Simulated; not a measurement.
## What moves the field gradients of SrZn2N2?

Cell of run 1: a Materials Project structure (computed, not necessarily an observed phase).

```cif
data_SrZn2N2
_symmetry_space_group_name_H-M 'C2/m'
_symmetry_Int_Tables_number 12
_cell_length_a 6.4012
_cell_length_b 10.4060
_cell_length_c 6.3244
_cell_angle_alpha 90.000
_cell_angle_beta 90.021
_cell_angle_gamma 90.000
loop_
_atom_site_label
_atom_site_type_symbol
_atom_site_symmetry_multiplicity
_atom_site_Wyckoff_symbol
_atom_site_fract_x
_atom_site_fract_y
_atom_site_fract_z
Sr1 Sr 4 h 0.5000 0.1753 0.5000
Sr3 Sr 2 b 0.5000 0.0000 0.0000
Zn4 Zn 8 j 0.3575 0.6624 0.1379
Zn8 Zn 4 i 0.1314 0.0000 0.3507
N10 N 8 j 0.1948 0.8326 0.1969
N14 N 4 i 0.7614 0.0000 0.3217
```

One atom of each set is listed; the run and its k-mesh use a cell of 15 atoms with edges of 6.11, 6.11, 6.32 Å.

All runs are DFT with the program (plane waves and PAW, scalar-relativistic unless spin–orbit coupling is named, Γ-centred meshes, Fermi–Dirac smearing where given) in this cell.

Run 1: PBE, atoms as given; 420 eV, 5×5×5 k-points, smearing 0.02 eV.
Run 2: r2SCAN, atoms as given; 500 eV, 5×5×5 k-points, smearing 0.02 eV.
Run 3: PBE with spin–orbit coupling, atoms as given; 420 eV, 5×5×5 k-points, smearing 0.02 eV.

```json
{"run": "1", "Sr1 V_zz (η)": "3.42 (0.81)", "Sr3 V_zz (η)": "-7.33 (0.83)", "Zn8 V_zz (η)": "6.57 (0.72)"}
{"run": "2", "Sr1 V_zz (η)": "?", "Sr3 V_zz (η)": "?", "Zn8 V_zz (η)": "?"}
{"run": "3", "Sr1 V_zz (η)": "3.42 (0.81)", "Sr3 V_zz (η)": "-7.33 (0.83)", "Zn8 V_zz (η)": "6.55 (0.72)"}
```

V_zz in 10²¹ V/m²; 3 of the 6 sets of like atoms are followed.

(1) Estimate the row of run 2.

Results:

(1) Sr1: 3.72 (0.75); Sr3: -7.69 (0.86); Zn8: 6.91 (0.72). It lies nearest to run 3, from whose tensors on these sites it differs by 0.42 at most (largest principal value of the difference, on Sr3). Taken one at a time, the functional (r2SCAN with its higher cutoff) moves the tensors on these sites by up to 0.42 (largest principal value of the change, on Sr3), spin–orbit coupling by 0.01.

With these PAW files V_zz is typically within 2 to 3 % of all-electron values, but misses above 10 % occur on Zn. In runs 1, 3 the gap is small for the k-mesh or the smearing, and small gradients can still move by 0.1 × 10²¹ V/m² or more.

Run times: 3 timed runs behind this (inputs of 15 atoms) took 81 s to 15 min of wall time each, on one thread of Arm Neoverse V1. Launch command: `dft run input.yaml --threads 1 --pin off --max-ram 3072MiB --backend cpu --events-out ev --progress --plain --runs-dir out`. The hosts were shared with other jobs. The program was a development build.
